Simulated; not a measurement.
# NaSbTe2: what symmetry allows forces and stress to be

```
CELL_PARAMETERS angstrom
2.22517 1.28470 7.76040
-2.22517 1.28470 7.76040
0.00000 -2.56941 7.76040
ATOMIC_POSITIONS crystal
Na 0.00000 0.00000 0.00000
Sb 0.50000 0.50000 0.50000
Te 0.23783 0.23783 0.23783
Te 0.76217 0.76217 0.76217
```

The calculation used DFT PBE, scalar-relativistic, plane waves, PAW.

Plane waves to 420 eV, a k mesh through Γ of 9×9×9 on the computed 4-atom cell and Gaussian smearing (0.05 eV); no spin polarisation.

This distorted cell has space group R-3m, with 12 operations.

Without a calculation: in which directions can each atom feel a force?

A force must be left unchanged by every operation that keeps its atom in place, so it lies in the space that those operations leave fixed. Atoms that the group maps onto each other feel forces of one size.
| atom | site symmetry | operations at the site | equivalent to atom | allowed force (Cartesian) |
| --- | --- | --- | --- | --- |
| Na1 | -3m | 12 | 1 | none |
| Sb2 | -3m | 12 | 2 | none |
| Te3 | 3m | 6 | 3 | along (0.00, 0.00, 1.00) |
| Te4 | 3m | 6 | 3 | along (0.00, 0.00, 1.00) |

That leaves 1 independent force component of 12. A relaxation in this cell that keeps the symmetry moves the atoms in these directions alone.

And the stress tensor?

It must be invariant under the point group, which leaves 2 independent components: yz, xz, xy vanish; xx = yy.

Do the computed values obey this?

Yes. Forces (eV/Å):
```
Na1  0.000  0.000  0.000
Sb2  0.000  0.000  0.000
Te3  0.000  0.000  0.599
Te4  0.000  0.000 -0.599
```

Stress (GPa, compression positive, xx yy zz yz xz xy): 0.50 0.50 0.79 0.00 0.00 0.00. The program imposes the same operations on density, forces and stress, so this confirms the analysis and is no independent test of the calculation.

The PBE single point behind this (4 atoms in its input) needed 18 s on one thread (processor not recorded). The program was a development build.
